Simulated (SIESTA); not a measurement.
## AlAs in SIESTA: the effect of functional

AlAs:

```xyz
2
Lattice="0.0000 2.8304 2.8304 2.8304 0.0000 2.8304 2.8304 2.8304 0.0000" Properties=species:S:1:pos:R:3 pbc="T T T"
As    4.2456    4.2456    4.2456
Al    0.0000    0.0000    0.0000
```

Alike in all runs:

| Item | Value |
| --- | --- |
| Program | SIESTA 5.4.2 |
| Task | band structure |
| Basis | DZP (energy shift 0.003 Ry; two zetas on semicore shells) |
| Grid cutoff | 500 Ry |
| Energy shift | 0.003 Ry |
| k mesh | 8 × 8 × 8 |
| Occupations | fermi-dirac, width 0.05 eV |
| Spin | no spin polarisation |

| functional | potentials or basis | gap on the mesh (eV) | pressure (GPa) |
| --- | --- | --- | --- |
| AM05 | PseudoDojo 0.4 standard (PBEsol files) | 1.53 | 1.4 |
| BLYP | PseudoDojo 0.4 standard (PBE files) | ? | ? |
| vdW-DF-cx | PseudoDojo 0.4 standard (PBE files) | 1.55 | 2.3 |

Problem. What does the run with functional BLYP give?

Solution. gap on the mesh 1.88 eV; pressure 6.0 GPa.

Caveats: the potentials were made for another functional, which shifts forces and pressure; the basis of atomic orbitals isn't converged, which shifts pressures, moduli and gaps.

Wall-clock times with 2 atoms in the input: BLYP band structure, 27 s; AM05 band structure, 28 s; vdW-DF-cx band structure, 37 s. They ran on one thread of AMD EPYC 9R45 (Zen 5). Launch command of the longest: `siesta AlAs.fdf > AlAs.out 2>&1`. Each time covers all that its run computed. The hosts were shared with other jobs.
